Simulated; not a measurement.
# What DFT gives for BaPbO$_{3}$

```xyz
10
Lattice="0.0409 4.2497 4.2747 0.0409 -4.2497 4.2747 4.2458 0.0000 -4.2747" Properties=species:S:1:pos:R:3 pbc="T T T"
O     0.0409    1.8996    4.2747
O     0.0409   -1.8996    4.2747
Ba    0.0386    0.0000    2.1467
Ba    4.2891    0.0000    2.1279
Pb    2.1434    2.1248    0.0000
Pb    2.1434   -2.1248    0.0000
O     1.9162    0.0000   -0.2667
O     2.4115    0.0000    4.5414
O     2.1638   -1.8274    2.1373
O     2.1638    1.8274    2.1373
```

The numbers come from plane-wave PAW DFT: r2SCAN, no spin polarisation, 500 eV, 5×5×6 Γ-centred k points, fermi-dirac occupations (width 0.1073 eV). Nothing was relaxed.

Question: Where is the largest force?

Answer: The largest is on O1 (and as large on other atoms): 0.11 eV/Å, components (0.00, -0.11, 0.00). It makes 96° with the line to a nearest neighbour, Pb5 at 2.16 Å.

Question: How is the charge shared?

Answer: Bader charges in e: Ba +1.60, Pb +2.14, O -1.25. In the mean Pb gives up most and O takes most.

Question: What does the stress say?

Answer: The pressure is 1.7 GPa (compression positive), so with the atoms held at these fractions the cell would first expand.

Question: Is there a gap?

Answer: Counting bands on this mesh leaves a gap of 0.22 eV, but it is narrow, so a finer mesh and a narrower smearing would have to settle it.

Question: What do density and ELF say about some of the short contacts?

Answer: Pb–O at 2.15 Å: least valence density 0.61 e/Å³ and ELF 0.23 there. Ba–O at 2.71 Å: least valence density 0.22 e/Å³ and ELF 0.11 there. These are pseudo-fields; inside the PAW spheres they differ from the all-electron ones.

Origin: a database entry at a rescaled volume. Caveats: the gap is not wide against the smearing.

Time and hardware: the run behind this (10 atoms in its input) took 3.1 min of wall time on one thread (processor not recorded). The program was a development build.
